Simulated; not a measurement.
Runs of the program on PbO (Litharge). Symmetry: P4/nmm, No. 129, tetragonal system. The conventional cell has a = 3.990 Å, b = 3.990 Å, c = 5.010 Å, α = 90.00°, β = 90.00°, γ = 90.00°. Pb (site symmetry 4mm) has 4 O at 2.33 Å as nearest neighbours. O (site symmetry -4m2) is surrounded by 4 Pb at 2.33 Å.

| share of exact exchange | gap on the mesh (eV) | pressure (GPa) | largest force (eV/Å) |
| --- | --- | --- | --- |
| 0.2 | 1.68 | (a) | 0.53 |
| 0.05 | 1.28 | 2.2 | 0.15 |
| 0.15 | (b) | 0.6 | (c) |
| 0.1 | 1.41 | 1.4 | 0.27 |

Alike in all rows: task single point; level HSE06 form with a typed share of exact exchange; potentials or basis built-in PAW; no spin polarisation; cell as given; k mesh 4 × 4 × 3; cutoff (eV) 420; smearing fermi-dirac 0.05 eV.

Task: Fill in the values left out.

Result: (a) -0.1; (b) 1.54; (c) 0.40.

Caveats: odd divisions of the mesh miss points on the zone boundary, where band edges often lie, so the gap on the mesh can be too wide; spin-orbit coupling is left out, which as a rule narrows the gap of such compounds by several tenths of an eV; the PAW data sets come from PBE, with cores solved anew for the run's functional, which leaves a small shift of forces and pressure; the thresholds are loose for stress.

A k mesh can miss the band edges, and the runs leave out spin-orbit coupling on Pb.

Time and hardware: 4 timed runs behind this (inputs of 4 atoms) took 9 to 10 s of wall time each, on 2 threads of AMD EPYC 9R45 (Zen 5). Launch command: `dft run input.yaml --threads 2 --pin off --max-ram 5632MiB --backend cpu --events-out ev --progress --plain --runs-dir out`. The hosts were shared with other jobs. The program was a development build.
